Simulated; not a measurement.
## Bi3PbWClO8 — O-17 NMR of the central transition

Cell: a Materials Project structure (computed, not necessarily an observed phase).

Space group P4mm (No. 99); a = 3.8836, c = 14.9681 Å.

| site | Wyckoff | site symmetry | x | y | z |
| --- | --- | --- | --- | --- | --- |
| Bi1 | 1b | 4mm | 0.5000 | 0.5000 | 0.7983 |
| Bi2 | 1b | 4mm | 0.5000 | 0.5000 | 0.1949 |
| Bi3 | 1a | 4mm | 0.0000 | 0.0000 | 0.3654 |
| Pb | 1a | 4mm | 0.0000 | 0.0000 | 0.6290 |
| W | 1a | 4mm | 0.0000 | 0.0000 | 0.0043 |
| Cl | 1b | 4mm | 0.5000 | 0.5000 | 0.4716 |
| O7 | 2c | 2mm. | 0.5000 | 0.0000 | 0.7169 |
| O9 | 2c | 2mm. | 0.5000 | 0.0000 | 0.2851 |
| O11 | 1a | 4mm | 0.0000 | 0.0000 | 0.8786 |
| O12 | 1a | 4mm | 0.0000 | 0.0000 | 0.1372 |
| O13 | 2c | 2mm. | 0.5000 | 0.0000 | 0.0083 |

One atom of each set is listed.

Computed with an electronic-structure code: DFT, PBE, plane waves and PAW, scalar-relativistic, 420 eV cutoff, Γ-centred 6×6×2 k-points, Fermi–Dirac smearing 0.02 eV.

O-17 has I = 5/2 and Q = -25.58 mb (Pyykkö 2018); at 11.7 T its Larmor frequency is ν₀ = 67.6 MHz. Only the quadrupole interaction is simulated: positions count from each site's isotropic chemical shift, and J coupling is left out, as are shift anisotropy and dipolar coupling, which fast spinning averages.

(1) Give C_Q, η, the quadrupolar product P_Q = |C_Q|(1 + η²/3)^½, the second-order isotropic shift and the breadth of the pattern (fast magic-angle spinning) for each O site.

Results:

(1) 

| site | first shell | C_Q (MHz) | η | P_Q (MHz) | δ_QIS (ppm) | breadth (kHz) |
| --- | --- | --- | --- | --- | --- | --- |
| O7 | 2 Bi at 2.29 Å, 2 Pb at 2.35 Å | 2.25 | 0.51 | 2.34 | -7.20 | 1.13 |
| O9 | 4 Bi at 2.28–2.37 Å | 0.398 | 0.80 | 0.438 | -0.253 | 0.0387 |
| O11 | 1 W at 1.88 Å; also 4 Bi at 3.00 Å | 1.86 | 0.00 | 1.86 | -4.57 | 0.662 |
| O12 | 1 W at 1.99 Å; also 4 Bi at 2.88 Å | 1.44 | 0.00 | 1.44 | -2.72 | 0.394 |
| O13 | 2 W at 1.94 Å, angle 176° | -2.49 | 0.83 | 2.75 | -9.97 | 1.52 |

δ_QIS = −(ν_Q²/30ν₀²)[I(I+1) − 3/4](1 + η²/3) × 10⁶ ppm with ν_Q = 3|C_Q|/[2I(2I−1)]; it falls as 1/B₀² in ppm, and the breadth as 1/B₀ in kHz.

An axis of threefold or higher order runs through O11 and O12, so V_zz lies along it and η is zero.

The largest force is 0.9 eV/Å, so the atoms aren't at the calculated equilibrium and relaxing them would move these values. Without spin–orbit coupling the gradients at and beside Bi, Pb and W can be off by some per cent, at some sites by more. With a gap of 0.4 eV on this mesh, small gradients can still move by 0.1 × 10²¹ V/m² or more as the k-mesh gets denser.

Run time: the run behind this (14 atoms in its input) took 43 s of wall time on one thread of Arm Neoverse V2. The command was `dft run input.yaml --threads 1 --pin off --max-ram 2560MiB --backend cpu --events-out ev --progress --plain --runs-dir out`. The host was shared, so the time is rough. The program was a development build.
